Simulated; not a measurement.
Set up this calculation, as the native input.

```yaml
Task: relaxation of cell and atoms
Functional: PBE
Potentials_or_basis: built-in PAW
Cutoff: "420 eV (not typed: the program's choice for these potentials)"
k_mesh: 5 × 5 × 5
Occupations: fermi-dirac, width 0.05 eV
Spin: collinear spin, ferromagnetic start
Starting_moments: "[0.0, 0.0, 0.0, 0.0, 0.0, 0.0, 3.0, 3.0, 0.0, 0.0] μB"
```

The system is CrSiTe3.

```
Te Cr Si
1.0
     3.41526    1.97180    7.25768
    -3.41526    1.97180    7.25768
     0.00000   -3.94360    7.25768
Te Cr Si
6 2 2
Direct
  0.43975 0.07765 0.72118
  0.07765 0.72118 0.43975
  0.72118 0.43975 0.07765
  0.27882 0.56025 0.92235
  0.92235 0.27882 0.56025
  0.56025 0.92235 0.27882
  0.66619 0.66619 0.66619
  0.33381 0.33381 0.33381
  0.05220 0.05220 0.05220
  0.94780 0.94780 0.94780
```

The cell is a database's computed one.

The input as run:

input.yaml

```yaml
crystal:
  lattice:
    - [3.4152614328, 1.9718021076, 7.2576780084]
    - [-3.4152614328, 1.9718021076, 7.2576780084]
    - [0.0, -3.9436042152, 7.2576780084]
  atoms:
    - { symbol: Te, position: [0.43974779, 0.07765044, 0.72118351] }
    - { symbol: Te, position: [0.07765044, 0.72118351, 0.43974779] }
    - { symbol: Te, position: [0.72118351, 0.43974779, 0.07765044] }
    - { symbol: Te, position: [0.27881649, 0.56025221, 0.92234956] }
    - { symbol: Te, position: [0.92234956, 0.27881649, 0.56025221] }
    - { symbol: Te, position: [0.56025221, 0.92234956, 0.27881649] }
    - { symbol: Cr, position: [0.6661873, 0.6661873, 0.6661873], spin: 3.0 }
    - { symbol: Cr, position: [0.3338127, 0.3338127, 0.3338127], spin: 3.0 }
    - { symbol: Si, position: [0.05220242, 0.05220242, 0.05220242] }
    - { symbol: Si, position: [0.94779758, 0.94779758, 0.94779758] }
hamiltonian:
  xc: pbe
  pseudopotentials: { kind: paw }
magnetization:
  spin_polarized: true
kpoints:
  mp_grid: { grid: [5, 5, 5] }
scf:
  occupations: { method: fermi_dirac, width: 0.05 }
output:
  forces: true
  stress: true
  eigenvalues: true
relax:
  f_tol: 0.01
  max_steps: 40
  cell: { stress_tol: 0.05 }
```

Potentials or basis: built-in PAW.

Launch:

```bash
$ dft run input.yaml --threads 4 --pin off --max-ram 11264MiB --backend cpu --events-out ev --progress --plain --runs-dir out
```

It gave:

| Quantity | Value |
| --- | --- |
| Relaxed volume | 30.81 Å³/atom |
| Relaxed cell | a = 8.580 Å, b = 8.580 Å, c = 8.580 Å, α = 46.93°, β = 46.93°, γ = 46.93° |
| Space group after relaxing (to 0.05 Å) | R-3 (No. 148) |
| Energy gained by relaxing | 3.3 meV/atom |
| Ionic steps | 8 |
| Pressure after relaxing | 0.0 GPa |
| Band gap on the k mesh | 0.60 eV, indirect (least direct gap 0.95 eV) |
| Net moment | 6.00 μB per cell |
| Absolute moment | 7.61 μB per cell |
| Site moments | Te -0.06; Cr +3.03; Si +0.03 μB |

Caveat: odd divisions of the mesh miss points on the zone boundary, where band edges often lie, so the gap on the mesh can be too wide; the plane-wave basis is chosen anew once the cell has moved, so the energies of steps on either side of that aren't comparable; spin-orbit coupling is left out, which moves the levels of the heavy elements; only a ferromagnetic start was run, and an antiferromagnetic order may lie lower in energy.

Wall time 4 min on 4 threads of Arm Neoverse V2 (shared host), peak memory 1.5 GiB.
